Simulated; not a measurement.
Input of a run:

Contents of input.yaml:

```yaml
crystal:
  lattice:
    - [3.9924001523, 0.0, 0.0]
    - [-1.9962000762, 3.457519954, 0.0]
    - [0.0, 0.0, 7.03236271]
  atoms:
    - { symbol: Hf, position: [0.0, 0.0, 0.0] }
    - { symbol: Te, position: [0.6666666667, 0.3333333333, 0.75269935] }
    - { symbol: Te, position: [0.3333333333, 0.6666666667, 0.24730065] }
kpoints:
  mp_grid: { grid: [8, 8, 4] }
scf:
  occupations: { method: fermi_dirac, width: 0.05 }
hamiltonian:
  xc: pbesol
  pseudopotentials: { kind: all_electron, lapw: { basis_error: 0.002 } }
output:
  forces: true
  stress: true
relax:
  f_tol: 0.005
  max_steps: 60
  cell: { p_target: 10 }
```

Potentials or basis: all-electron LAPW, scalar-relativistic.

Run with:

```console
$ dft run input.yaml --threads 2 --pin off --max-ram 8192MiB --backend cpu --events-out ev --progress --plain --runs-dir out
```

Task: Estimate the space group after relaxing (to 0.05 Å).

Result: P-3m1 (No. 164).

Task: Estimate the relaxed cell.

Result: a = 3.652 Å, b = 3.652 Å, c = 6.208 Å, α = 90.00°, β = 90.00°, γ = 120.00°.

Final structure:
```yaml
crystal:
  lattice:
    - [3.65159, 0.00000, 0.00000]
    - [-1.82580, 3.16237, 0.00000]
    - [0.00000, 0.00000, 6.20797]
  atoms:
    - { symbol: Hf, position: [0.00000, 0.00000, 0.00000] }
    - { symbol: Te, position: [0.66667, 0.33333, 0.70610] }
    - { symbol: Te, position: [0.33333, 0.66667, 0.29390] }
```

 The run has no spin-orbit coupling, so splittings on Hf, Te are missing.

The PBEsol cell relaxation behind this (3 atoms in its input) took 2.7 min of wall time on 2 threads of Intel Xeon at 2.5 GHz (Skylake/Cascade Lake), with a peak memory of 0.55 GiB. The host was shared, so the time is rough. The program was a development build.
